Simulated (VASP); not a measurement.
The system is TiNi.

```
Ti Ni
1.0
     2.88370    0.00000    0.00000
     0.00000    4.10620    0.00000
    -0.64457    0.00000    4.62268
Ti Ni
2 2
Cartesian
  0.7230 3.0796 3.3209
  1.5161 1.0266 1.3017
  2.2402 1.0266 3.8146
  -0.0011 3.0796 0.8080
```

| Item | Value |
| --- | --- |
| Program | VASP 6.6.1 |
| Task | relaxation of cell and atoms |
| Functional | LDA |
| Potentials or basis | VASP PAW LDA potentials, release 64 (Ti_sv, Ni) |
| Cutoff | 600 eV |
| k mesh | 14 × 10 × 8 |
| Occupations | methfessel-paxton, width 0.1 eV |
| Spin | no spin polarisation |

At the start: pressure -11.2 GPa; volume 13.68 Å³/atom.

Question: How do energy, volume and symmetry change on relaxing?

Answer: Over 38 steps the energy falls by 39.0 meV/atom and the volume is 12.86 Å³/atom (-6.0 %); space group P2_1/m (No. 11, to 0.05 Å).

Step by step:
```
step  energy change (eV)  largest force (eV/Å)  pressure (GPa)  volume (Å³)
   1              0.0000                0.1902          -11.18        54.74
   2              0.0419                0.5602           16.71        47.51
   3             -0.1376                0.1617           -0.06        51.19
   4             -0.1376                0.1679            0.16        51.12
   5             -0.1422                0.0773            0.13        51.10
   6             -0.1441                0.0968            0.13        51.06
   7             -0.1441                0.0820            0.22        51.07
   8             -0.1455                0.0774           -0.15        51.20
   9             -0.1466                0.0756           -0.94        51.50
  10             -0.1471                0.0692           -0.92        51.47
  11             -0.1482                0.0662           -0.35        51.39
  12             -0.1475                0.1361            0.66        51.21
  13             -0.1484                0.0861           -0.03        51.33
  14             -0.1489                0.0771           -0.04        51.31
  15             -0.1503                0.0575            0.22        51.26
  16             -0.1517                0.0515            0.62        51.14
  17             -0.1525                0.0391           -0.11        51.35
  18             -0.1525                0.0388           -0.19        51.38
  19             -0.1528                0.0337           -0.27        51.39
  20             -0.1535                0.0246           -0.27        51.42
  21             -0.1543                0.0249           -0.38        51.47
  22             -0.1547                0.0286            0.21        51.30
  23             -0.1547                0.0291            0.15        51.29
  24             -0.1547                0.0298            0.29        51.27
  25             -0.1550                0.0251            0.38        51.25
  26             -0.1553                0.0327            0.49        51.22
  27             -0.1556                0.0431           -0.09        51.40
  28             -0.1556                0.0435           -0.11        51.40
  29             -0.1558                0.0290           -0.09        51.41
  30             -0.1560                0.0120           -0.05        51.44
  31             -0.1560                0.0103           -0.11        51.41
  32             -0.1560                0.0054            0.31        51.32
  33             -0.1560                0.0078            0.14        51.37
  34             -0.1560                0.0080            0.20        51.37
  35             -0.1560                0.0087            0.22        51.39
  36             -0.1560                0.0095            0.13        51.40
  37             -0.1560                0.0052            0.10        51.41
  38             -0.1560                0.0074           -0.03        51.43
```

Final structure:
```
CELL_PARAMETERS angstrom
2.85960 0.00000 -0.12286
0.00000 3.93009 0.00000
-0.83438 0.00000 4.61242
ATOMIC_POSITIONS crystal
Ti 0.38301 0.75000 0.71526
Ti 0.61699 0.25000 0.28474
Ni 0.93402 0.25000 0.82887
Ni 0.06598 0.75000 0.17113
```

Timing: the LDA cell relaxation behind this (4 atoms in its input) took 47 min (wall time) on 2 MPI ranks of AMD EPYC 9R45 (Zen 5). Launch command: `mpirun -np 2 vasp_std > vasp.out`. The host was shared with other jobs.
